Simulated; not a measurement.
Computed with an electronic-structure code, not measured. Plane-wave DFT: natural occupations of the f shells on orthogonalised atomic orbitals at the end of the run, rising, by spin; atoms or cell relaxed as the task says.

```
cell
1.0
     6.9371    0.0000    0.0000
     0.0000    6.9371    0.0000
     0.0000    0.0000    6.9371
Gd O P Zn
4 4 4 4
Direct
  0.4627 0.1880 0.0759
  0.7405 0.4198 0.6983
  0.3529 0.9060 0.6312
  0.8529 0.5844 0.1446
  0.0062 0.5535 0.7572
  0.4061 0.1909 0.7592
  0.7599 0.2896 0.0269
  0.7033 0.8757 0.2315
  0.2245 0.7704 0.1483
  0.9329 0.0453 0.5618
  0.4588 0.5737 0.0235
  0.7064 0.8051 0.4631
  0.4221 0.5382 0.3789
  0.2422 0.4201 0.7003
  0.9796 0.1062 0.0198
  0.1370 0.1545 0.3178
```

Starting moments (μB): Gd number 1 7.45, Gd number 2 7.45, Gd number 3 7.45, Gd number 4 7.45; others 0.

cell charge: 0 e
spin: collinear
scf start: atoms
lower state search: off
functional: PBE
wave cutoff: 420 eV
k mesh: 1, 1, 1
k shift: 0, 0, 0 mesh steps
gaussian smearing: 0.05 eV
task: relax cell and atoms

Task: How are the f shells occupied at the end?

Result: 

```tsv
shell atom	shell element	shell spin	shell occupation 1 (e)	shell occupation 2 (e)	shell occupation 3 (e)	shell occupation 4 (e)	shell occupation 5 (e)	shell occupation 6 (e)	shell occupation 7 (e)
1	Gd	up	1	1	1	1	1	1	1
1	Gd	down	0.01	0.01	0.01	0.02	0.03	0.04	0.05
2	Gd	up	1	1	1	1	1	1	1
2	Gd	down	0.01	0.01	0.01	0.02	0.02	0.03	0.06
3	Gd	up	1	1	1	1	1	1	1
3	Gd	down	0	0	0.01	0.02	0.02	0.03	0.05
4	Gd	up	1	1	1	1	1	1	1
4	Gd	down	0	0.01	0.01	0.01	0.02	0.03	0.04
```

Caveats: Gd without a U keeps its half-filled shell, but its 4f levels lie too near the Fermi level; coarse k mesh; occupations loosely converged; open f or d shells may hold a state above the lowest.

Cost: of two timed runs behind this (PBE cell relaxation; inputs of 8 to 16 atoms), the shorter took 48 s of wall time and the longer 2 min, on 8 threads of Arm Neoverse V1. Launch command: `dft run input.yaml --threads 8 --pin off --max-ram 14336MiB --backend cpu --events-out ev --progress --plain --runs-dir out`. The hosts were shared, and the program was a development build.
